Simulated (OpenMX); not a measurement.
HfS2 under changes of volume

One of the cells (23.620 Å³/atom); the others are scaled copies at fixed shape and fractional positions:

```xyz
3
Lattice="3.6638 0.0000 0.0000 -1.8319 3.1729 0.0000 0.0000 0.0000 6.0957" Properties=species:S:1:pos:R:3 pbc="T T T"
Hf    0.0000    0.0000    0.0000
S     0.0000    2.1153    1.4389
S     1.8319    1.0576    4.6568
```

The cell is a database's computed one.

```yaml
Program: OpenMX 3.8.5
Functional: PBE
Potentials_or_basis: OpenMX 2013 PBE set, Hf7.0-s3p2d2f1, S7.0-s2p2d1f1, fixed grid of 36 × 36 × 72 points
k_mesh: 9 × 9 × 5
Occupations: fermi-dirac, width 0.05 eV
Spin: no spin polarisation
```

| volume (Å³/atom) | energy over the lowest point (meV/atom) | gap on the mesh (eV) | largest force (eV/Å) |
| --- | --- | --- | --- |
| 21.768 | 51.11 | 1.14 | 1.173 |
| 22.231 | 28.38 | 1.16 | 0.875 |
| 22.694 | 12.70 | 1.18 | 0.597 |
| 23.620 | 0.00 | 1.21 | 0.097 |
| 24.084 | ? | ? | ? |
| 24.547 | 8.36 | 1.23 | 0.337 |

What does the run at 24.084 Å³/atom give?

Energy over the lowest point 1.78 meV/atom; gap on the mesh 1.22 eV; largest force 0.128 eV/Å.

Worked out: A Birch-Murnaghan fit of order 3 (a polynomial in V^(-2/3)) to the other rows has its minimum at 23.69 Å³/atom with B0 = V·E''(V) = 92 GPa and B' = 4.1 at fixed shape and positions, which overstates the stiffness. It gives 1.80 meV/atom at 24.084 Å³/atom, against the run's 1.78. A straight line through the other rows of the gap, of slope 0.751 eV per unit of ln V, gives 1.22 eV, against the run's 1.22.

Energies are extrapolated to zero smearing.

Caveats: spin-orbit coupling is left out, which moves the levels of the heavy elements; an odd mesh through Γ misses points on the zone boundary, where band edges often lie; this functional lacks dispersion, which binds the layers, so the pressure and a relaxed spacing across them are unreliable; the basis of atomic orbitals isn't converged, which shifts pressures, moduli and gaps; forces of over 1 eV/Å show positions far from the minimum, so gaps and moduli don't describe the material at rest (some runs).

Run times: 6 timed runs behind this (PBE single point; inputs of 3 atoms) needed 2.3 to 2.8 min of wall time each (median 2.4 min), on one thread of AMD EPYC 7R43 (Zen 3). Launch command: `openmx HfS2.dat -nt 1 > HfS2.std`. The hosts were shared with other jobs, which can slow a run.
